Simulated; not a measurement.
# Calculated with an electronic-structure code: RbInMo2O8, relaxation

Input:

```yaml
crystal:
  lattice:
    - [5.780141, 0.0, 0.0]
    - [-2.890071, 5.00575, 0.0]
    - [0.0, 0.0, 7.574698]
  atoms:
    - { symbol: Mo, position: [0.3333, 0.6667, 0.24013] }
    - { symbol: Mo, position: [0.6667, 0.3333, 0.75987] }
    - { symbol: In, position: [0.0, 0.0, 0.0] }
    - { symbol: O, position: [0.3333, 0.6667, 0.4935] }
    - { symbol: O, position: [0.6667, 0.3333, 0.5065] }
    - { symbol: Rb, position: [0.0, 0.0, 0.5] }
    - { symbol: O, position: [0.151, 0.302, 0.1738] }
    - { symbol: O, position: [0.698, 0.849, 0.1738] }
    - { symbol: O, position: [0.151, 0.849, 0.1738] }
    - { symbol: O, position: [0.302, 0.151, 0.8262] }
    - { symbol: O, position: [0.849, 0.698, 0.8262] }
    - { symbol: O, position: [0.849, 0.151, 0.8262] }
  symmetry: { tolerance: 0.0003 }
kpoints:
  mp_grid: { grid: [5, 5, 4], shift: [0, 0, 0] }
magnetization:
  spin_polarized: false
scf:
  occupations: { method: fermi_dirac }
  lower_state_search: "off"
hamiltonian:
  pseudopotentials: { kind: paw }
  xc: pbe
basis:
  ecutwfc: 420
  fft_grid_basis: typed
relax:
  max_steps: 40
  cell: { p_target: 0.0 }
output:
  forces: true
  stress: true
  eigenvalues: true
  populations: true
  elf: true
  write_potential: true
  volumetric_format: npy
  dos:
    e_range: [-12, 8]
    de: 0.05
    projected: { site_lists: { In: [In], Mo: [Mo], O: [O], Rb: [Rb] } }
  bader: false
checkpoint:
  read: saved_state
```

Run with:

```bash
dft run input.yaml --threads 2 --pin off --max-ram 3584MiB --backend cpu --events-out ev --progress --plain --runs-dir out
```

Origin of the cell: a database entry, scaled a little.

The smearing width isn't typed, so it takes its default of 0.1 eV.

The saved state is a converged single point of the same cell.

Steps («new basis» is an SCF on plane waves selected anew at the same cell):

```
step  ΔF (meV/atom)  max force component (eV/Å)  P (GPa)  volume (Å³)  SCF iterations   step was
   1            0.0                       5.550    -5.57       219.17               7   accepted
   2         -305.4                       0.643     1.45       227.75               8   accepted
   3         -307.1                       0.147     0.07       236.60               8   accepted
   4         -307.8                       0.033    -0.05       235.18               7   accepted
   5         -307.8                       0.020     0.04       234.91               7   accepted
   6         -307.8                       0.004     0.00       234.94               6   accepted
   7         -313.1                       0.003     0.42       234.94               8  new basis
   8         -312.8                       0.036     0.10       237.94               8   accepted
   9         -312.5                       0.019    -0.02       239.56               8   accepted
  10         -312.6                       0.003     0.00       239.22               7   accepted
  11         -313.6                       0.003     0.04       239.22               8  new basis
  12         -313.5                       0.004     0.01       239.87               8   accepted
  13         -313.7                       0.004     0.01       239.87               6  new basis
```

Step 1, with forces in eV/Å:

```xyz
12
Lattice="5.780 0.000 0.000 -2.890 5.006 0.000 0.000 0.000 7.575" Properties=species:S:1:pos:R:3:forces:R:3 pbc="T T T" step=1
Mo    0.000    3.337    1.819    0.000    0.000    3.581
Mo    2.890    1.669    5.756    0.000    0.000   -3.581
In    0.000    0.000    0.000    0.000    0.000    0.000
O     0.000    3.337    3.738    0.000    0.000   -5.546
O     2.890    1.669    3.837    0.000    0.000    5.546
Rb    0.000    0.000    3.787    0.000    0.000    0.000
O     0.000    1.512    1.316    0.000    5.550    1.915
O     1.581    4.250    1.316   -4.807   -2.775    1.915
O    -1.581    4.250    1.316    4.807   -2.775    1.915
O     1.309    0.756    6.258    4.807    2.775   -1.915
O     2.890    3.494    6.258    0.000   -5.550   -1.915
O     4.471    0.756    6.258   -4.807    2.775   -1.915
```

Step 2, with forces in eV/Å:

```xyz
12
Lattice="5.838 0.000 0.000 -2.919 5.055 0.000 0.000 0.000 7.717" Properties=species:S:1:pos:R:3:forces:R:3 pbc="T T T" step=2
Mo    0.000    3.370    1.888    0.000    0.000   -0.643
Mo    2.919    1.685    5.830    0.000    0.000    0.643
In    0.000    0.000    0.000    0.000    0.000    0.000
O     0.000    3.370    3.611    0.000    0.000    0.308
O     2.919    1.685    4.106    0.000    0.000   -0.308
Rb    0.000    0.000    3.859    0.000    0.000    0.000
O     0.000    1.673    1.316    0.000    0.363    0.236
O     1.470    4.219    1.316   -0.314   -0.181    0.236
O    -1.470    4.219    1.316    0.314   -0.181    0.236
O     1.449    0.837    6.402    0.314    0.181   -0.236
O     2.919    3.382    6.402    0.000   -0.363   -0.236
O     4.389    0.837    6.402   -0.314    0.181   -0.236
```

Step 3, with forces in eV/Å:

```xyz
12
Lattice="5.920 0.000 0.000 -2.960 5.127 0.000 0.000 0.000 7.794" Properties=species:S:1:pos:R:3:forces:R:3 pbc="T T T" step=3
Mo    0.000    3.418    1.840    0.000    0.000    0.147
Mo    2.960    1.709    5.954    0.000    0.000   -0.147
In    0.000    0.000    0.000    0.000    0.000    0.000
O     0.000    3.418    3.570    0.000    0.000   -0.023
O     2.960    1.709    4.224    0.000    0.000    0.023
Rb    0.000    0.000    3.897    0.000    0.000    0.000
O     0.000    1.716    1.295    0.000   -0.010    0.024
O     1.475    4.270    1.295    0.009    0.005    0.024
O    -1.475    4.269    1.295   -0.009    0.005    0.024
O     1.486    0.858    6.500   -0.009   -0.005   -0.024
O     2.960    3.412    6.500    0.000    0.010   -0.024
O     4.435    0.858    6.500    0.009   -0.005   -0.024
```

Step 4, with forces in eV/Å:

```xyz
12
Lattice="5.907 0.000 0.000 -2.953 5.115 0.000 0.000 0.000 7.784" Properties=species:S:1:pos:R:3:forces:R:3 pbc="T T T" step=4
Mo    0.000    3.410    1.862    0.000    0.000    0.012
Mo    2.953    1.705    5.922    0.000    0.000   -0.012
In    0.000    0.000    0.000    0.000    0.000    0.000
O     0.000    3.410    3.592    0.000    0.000   -0.033
O     2.953    1.705    4.192    0.000    0.000    0.033
Rb    0.000    0.000    3.892    0.000    0.000    0.000
O     0.000    1.708    1.309    0.000    0.033    0.022
O     1.474    4.261    1.309   -0.028   -0.016    0.022
O    -1.474    4.261    1.309    0.028   -0.016    0.022
O     1.479    0.854    6.475    0.028    0.016   -0.022
O     2.953    3.407    6.475    0.000   -0.033   -0.022
O     4.427    0.854    6.475   -0.028    0.016   -0.022
```

Step 5, with forces in eV/Å:

```xyz
12
Lattice="5.905 0.000 0.000 -2.952 5.114 0.000 0.000 0.000 7.779" Properties=species:S:1:pos:R:3:forces:R:3 pbc="T T T" step=5
Mo    0.000    3.409    1.864    0.000    0.000   -0.017
Mo    2.952    1.705    5.915    0.000    0.000    0.017
In    0.000    0.000    0.000    0.000    0.000    0.000
O     0.000    3.409    3.593    0.000    0.000    0.020
O     2.952    1.705    4.186    0.000    0.000   -0.020
Rb    0.000    0.000    3.890    0.000    0.000    0.000
O     0.000    1.708    1.312    0.000   -0.006    0.000
O     1.473    4.260    1.312    0.005    0.003    0.000
O    -1.473    4.260    1.312   -0.005    0.003    0.000
O     1.479    0.854    6.468   -0.005   -0.003    0.000
O     2.952    3.406    6.468    0.000    0.006    0.000
O     4.426    0.854    6.468    0.005   -0.003    0.000
```

Step 7, with forces in eV/Å:

```xyz
12
Lattice="5.906 0.000 0.000 -2.953 5.115 0.000 0.000 0.000 7.778" Properties=species:S:1:pos:R:3:forces:R:3 pbc="T T T" step=7
Mo    0.000    3.410    1.864    0.000    0.000    0.003
Mo    2.953    1.705    5.914    0.000    0.000   -0.003
In    0.000    0.000    0.000    0.000    0.000    0.000
O     0.000    3.410    3.594    0.000    0.000   -0.002
O     2.953    1.705    4.184    0.000    0.000    0.002
Rb    0.000    0.000    3.889    0.000    0.000    0.000
O     0.000    1.708    1.312    0.000   -0.001   -0.001
O     1.473    4.260    1.312    0.001    0.000   -0.001
O    -1.473    4.260    1.312   -0.001    0.000   -0.001
O     1.479    0.854    6.466   -0.001    0.000    0.001
O     2.953    3.406    6.466    0.000    0.001    0.001
O     4.426    0.854    6.466    0.001    0.000    0.001
```

Step 8, with forces in eV/Å:

```xyz
12
Lattice="5.919 0.000 0.000 -2.960 5.126 0.000 0.000 0.000 7.841" Properties=species:S:1:pos:R:3:forces:R:3 pbc="T T T" step=8
Mo    0.000    3.418    1.859    0.000    0.000   -0.036
Mo    2.960    1.709    5.983    0.000    0.000    0.036
In    0.000    0.000    0.000    0.000    0.000    0.000
O     0.000    3.418    3.588    0.000    0.000    0.021
O     2.960    1.709    4.254    0.000    0.000   -0.021
Rb    0.000    0.000    3.921    0.000    0.000    0.000
O     0.000    1.714    1.308    0.000    0.008    0.010
O     1.475    4.269    1.308   -0.007   -0.004    0.010
O    -1.475    4.269    1.308    0.007   -0.004    0.010
O     1.485    0.857    6.533    0.007    0.004   -0.010
O     2.960    3.412    6.533    0.000   -0.008   -0.010
O     4.435    0.857    6.533   -0.007    0.004   -0.010
```

Step 9, with forces in eV/Å:

```xyz
12
Lattice="5.922 0.000 0.000 -2.961 5.129 0.000 0.000 0.000 7.887" Properties=species:S:1:pos:R:3:forces:R:3 pbc="T T T" step=9
Mo    0.000    3.419    1.858    0.000    0.000    0.008
Mo    2.961    1.710    6.029    0.000    0.000   -0.008
In    0.000    0.000    0.000    0.000    0.000    0.000
O     0.000    3.419    3.588    0.000    0.000   -0.019
O     2.961    1.710    4.298    0.000    0.000    0.019
Rb    0.000    0.000    3.943    0.000    0.000    0.000
O     0.000    1.717    1.306    0.000   -0.015    0.012
O     1.474    4.270    1.306    0.013    0.007    0.012
O    -1.474    4.270    1.306   -0.013    0.007    0.012
O     1.487    0.858    6.581   -0.013   -0.007   -0.012
O     2.961    3.412    6.581    0.000    0.015   -0.012
O     4.435    0.858    6.581    0.013   -0.007   -0.012
```

Step 13, with forces in eV/Å:

```xyz
12
Lattice="5.918 0.000 0.000 -2.959 5.125 0.000 0.000 0.000 7.908" Properties=species:S:1:pos:R:3:forces:R:3 pbc="T T T" step=13
Mo    0.000    3.417    1.861    0.000    0.000   -0.004
Mo    2.959    1.708    6.047    0.000    0.000    0.004
In    0.000    0.000    0.000    0.000    0.000    0.000
O     0.000    3.417    3.591    0.000    0.000    0.004
O     2.959    1.708    4.317    0.000    0.000   -0.004
Rb    0.000    0.000    3.954    0.000    0.000    0.000
O     0.000    1.714    1.311    0.000   -0.001    0.000
O     1.475    4.268    1.311    0.001    0.000    0.000
O    -1.475    4.268    1.311   -0.001    0.000    0.000
O     1.484    0.857    6.597   -0.001    0.000    0.000
O     2.959    3.412    6.597    0.000    0.001    0.000
O     4.434    0.857    6.597    0.001    0.000    0.000
```

* Free energy lowered by: 313.7 meV/atom
* Volume change: 9.45 %
* Final pressure: 0.01 GPa
* Relaxation steps listed: 13
* Formation energy (elements under the same functional, gases as molecules, uncorrected): -1.996 eV/atom
* Gap on the mesh: 4.06 eV

Caveats: the database entry stands far from equilibrium and may be faulty; the relaxation held the start's symmetry, so the end may be a saddle point.

The run took 110 s on 2 threads of Arm Neoverse V2, on a shared host, peak memory 0.66 GiB, from a saved density.
